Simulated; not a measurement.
**PbSO3: Quadrupolar parameters**

The cell is a Materials Project structure (computed, not necessarily an observed phase), atoms as given.

```cif
data_PbSO3
_symmetry_space_group_name_H-M 'Pnma'
_symmetry_Int_Tables_number 62
_cell_length_a 8.0540
_cell_length_b 5.5703
_cell_length_c 6.9071
_cell_angle_alpha 90.000
_cell_angle_beta 90.000
_cell_angle_gamma 90.000
loop_
_atom_site_label
_atom_site_type_symbol
_atom_site_symmetry_multiplicity
_atom_site_Wyckoff_symbol
_atom_site_fract_x
_atom_site_fract_y
_atom_site_fract_z
Pb Pb 4 c 0.6835 0.2500 0.3584
S S 4 c 0.9651 0.7500 0.3512
O9 O 8 d 0.0623 0.0303 0.7842
O17 O 4 c 0.3122 0.7500 0.0160
```

One atom of each set is listed.

Method: Kohn–Sham DFT, PBE, plane waves and PAW, scalar-relativistic, 420 eV cutoff, Γ-centred 3×5×4 k-points, Fermi–Dirac smearing 0.02 eV.

C_Q = eQV_zz/h, which is 24.18 MHz for Q = 1 b and V_zz = 10²¹ V/m²; η = (V_xx − V_yy)/V_zz.

33S: I = 3/2, Q = -69.40 mb; O-17: I = 5/2, Q = -25.58 mb. Quadrupole moments are those of Pyykkö's year-2017 table.

| site | atoms | first shell | V_xx, V_yy, V_zz (10²¹ V/m²) | η | C_Q (MHz) |
| --- | --- | --- | --- | --- | --- |
| Pb | 4 | 9 O at 2.57–3.10 Å | 2.05, 5.25, -7.31 | 0.44 | – |
| S | 4 | 3 O at 1.54–1.56 Å | 9.09, 10.14, -19.23 | 0.05 | 32.3 |
| O9 | 8 | 1 S at 1.56 Å; also 3 Pb at 2.57–2.92 Å | -5.02, -6.57, 11.59 | 0.13 | -7.17 |
| O17 | 4 | 1 S at 1.54 Å; also 3 Pb at 2.59–3.10 Å | -5.71, -6.14, 11.85 | 0.04 | -7.33 |

At O9 and O17 V_zz points along its bond to S (within 3°) in each case. At S V_zz stands upright on the plane through its three neighbours (within 3°).

Pb has no stable isotope with a ground-state quadrupole moment in the table, so no C_Q is given.

Spin–orbit coupling is left out, which by the program's warning shifts gradients at and beside heavy atoms such as Pb by some per cent, and by up to a factor of two.

The run took 47 s of wall time (46 s of CPU time) and 0.92 GiB at its peak, on 1 thread of Intel Xeon Platinum 8488C (Sapphire Rapids) (x86_64; 16 cores open to the job, memory cap 2.5 GiB, no GPU), a shared host with a load of 0.6 a core.
